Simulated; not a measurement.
Cd2SeS:

```
CELL_PARAMETERS angstrom
4.29765 0.00000 0.00000
-2.14883 3.72188 0.00000
0.00000 0.00000 7.00787
ATOMIC_POSITIONS crystal
Cd 0.33333 0.66667 0.00964
Cd 0.00000 0.00000 0.49023
Se 0.33333 0.66667 0.62575
S 0.00000 0.00000 0.12238
```

The cell comes from a database or a generator and needn't be the stable form of this composition.

Base run:

- Program: an electronic-structure code
- Functional: PBEsol
- Potentials or basis: all-electron LAPW, scalar-relativistic
- Cutoff: 246 eV (chosen from the basis error)
- Basis error allowed: 0.002 eV/atom
- k mesh: 7 × 7 × 4
- Occupations: fermi-dirac, width 0.05 eV
- Spin: no spin polarisation

Its results: band gap on the k mesh 0.56 eV, direct; pressure -2.9 GPa; largest force 0.031 eV/Å.

Q: The run is repeated on the same cell with these changes: functional from PBEsol to LDA. What comes out?

A: Band gap on the k mesh 0.41 eV, direct; pressure -4.8 GPa; largest force 0.023 eV/Å.

LDA binds more tightly than PBEsol, so the same cell stands under less pressure.

Wall-clock times with 4 atoms in the input: LDA band structure, 42 s; PBEsol band structure, 46 s. They ran on 2 threads of Arm Neoverse V2. Each time covers all that its run computed. The hosts were shared, so the times are rough. The program was a development build.
